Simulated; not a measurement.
Single points with PBE, PAW, spin-restricted, at the geometries given.

**Question.** Rank them by formation energy per atom at these unrelaxed geometries, against the elements' usual phases, most negative first.
A.
LuAs (420 eV, 10×10×10 mesh on the cell that ran, as a rule the primitive one, fermi-dirac 0.1 eV)
```cif
data_structure
_symmetry_space_group_name_H-M 'Fm-3m'
_symmetry_Int_Tables_number 225
_cell_length_a 5.9039
_cell_length_b 5.9039
_cell_length_c 5.9039
_cell_angle_alpha 90.000
_cell_angle_beta 90.000
_cell_angle_gamma 90.000
_cell_volume 205.79
loop_
_atom_site_label
_atom_site_type_symbol
_atom_site_symmetry_multiplicity
_atom_site_Wyckoff_symbol
_atom_site_fract_x
_atom_site_fract_y
_atom_site_fract_z
_atom_site_occupancy
Lu1 Lu 4 b 0.50000 0.00000 0.00000 1
As1 As 4 a 0.00000 0.00000 0.00000 1
```
B.
Li3Cu2O4 (420 eV, 7×7×7 mesh on the cell that ran, as a rule the primitive one, fermi-dirac 0.1 eV)
```cif
data_structure
_symmetry_space_group_name_H-M 'C2/m'
_symmetry_Int_Tables_number 12
_cell_length_a 9.8852
_cell_length_b 2.7610
_cell_length_c 7.2156
_cell_angle_alpha 90.000
_cell_angle_beta 119.100
_cell_angle_gamma 90.000
_cell_volume 172.08
loop_
_atom_site_label
_atom_site_type_symbol
_atom_site_symmetry_multiplicity
_atom_site_Wyckoff_symbol
_atom_site_fract_x
_atom_site_fract_y
_atom_site_fract_z
_atom_site_occupancy
Li1 Li 2 c 0.00000 0.00000 0.50000 1
Li2 Li 4 i 0.86200 0.50000 0.13200 1
Cu1 Cu 4 i 0.66090 0.50000 0.27290 1
O1 O 4 i 0.06710 0.50000 0.34420 1
O2 O 4 i 0.25640 0.00000 0.82110 1
```
C.
YSi2Pd2 (420 eV, 9×9×9 mesh on the cell that ran, as a rule the primitive one, fermi-dirac 0.1 eV)
```
Y Pd Si
1.0
     0.00000    4.12860    0.00000
     4.12860    0.00000    0.00000
     2.06430    2.06430   -4.92529
Y Pd Si
1 2 2
Direct
  0.00000 0.00000 0.00000
  0.75000 0.25000 0.50000
  0.25000 0.75000 0.50000
  0.37500 0.37500 0.25000
  0.62500 0.62500 0.75000
```

**Answer.** A (-1.38 eV), B (-1.25 eV), C (-0.92 eV).

Origins: Li3Cu2O4, a database entry at a rescaled volume; YSi2Pd2, a database entry at a rescaled volume; LuAs, a known structure type with other elements, at an estimated volume. Caveats for one or more cells: many states at the Fermi level without spin polarisation, so a magnetic state may lie lower; the k mesh is coarse if the cell is a metal.

Run times: 3 timed runs behind this (inputs of 2 to 9 atoms) needed 16 to 98 s of wall time each, on one thread (processor not recorded). The program was a development build.
